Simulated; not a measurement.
Runs of the program on YbI2. Symmetry: P-3m1, No. 164, trigonal system. Conventional cell: a = 4.496 Å, b = 4.496 Å, c = 7.697 Å, α = 90.00°, β = 90.00°, γ = 120.00°. Yb (site symmetry -3m) is surrounded by 6 I at 3.15 Å. Around I (site symmetry 3m) lie 3 Yb at 3.15 Å. The cell comes from a database or a generator and needn't be the stable form of this composition.

```csv
spin,fixed moment (μB),pressure (GPa),moment (μB),largest force (eV/Å)
"collinear, ferromagnetic start",0.2,(a),0.20,0.21
"collinear, program default start",0.0,-1.3,0.00,(d)
"collinear, ferromagnetic start",0.5,-1.8,0.50,0.25
"collinear, ferromagnetic start",2.0,-3.3,2.00,0.45
"collinear, ferromagnetic start",1.2,-2.6,1.20,0.37
"collinear, ferromagnetic start",0.8,-2.1,0.80,(b)
"collinear, ferromagnetic start",1.0,-2.4,1.00,(c)
"collinear, ferromagnetic start",1.5,-2.9,1.50,0.41
```

Alike in all rows: task single point; level PBEsol; potentials or basis built-in PAW; cell as given; k mesh 6 × 6 × 3; cutoff (eV) 420; smearing fermi-dirac 0.05 eV.

**Question.** Estimate the missing entries.

**Answer.** (a) -1.5; (b) 0.30; (c) 0.34; (d) 0.19.

Caveats: this functional lacks dispersion, which binds the layers, so the pressure and a relaxed spacing across them are unreliable; the total moment is fixed, so each spin has its own Fermi level; the PAW data sets come from PBE, with cores solved anew for the run's functional, which leaves a small shift of forces and pressure; the thresholds are loose for stress.

Cost: 8 timed runs behind this (PBEsol single point; inputs of 3 atoms) took 4.3 to 11 s of wall time each (median 7.2 s), on 2 threads of AMD EPYC 7R43 (Zen 3). Launch command: `dft run input.yaml --threads 2 --pin off --max-ram 5632MiB --backend cpu --events-out ev --progress --plain --runs-dir out`. The hosts were shared, so the times are rough. The program was a development build.
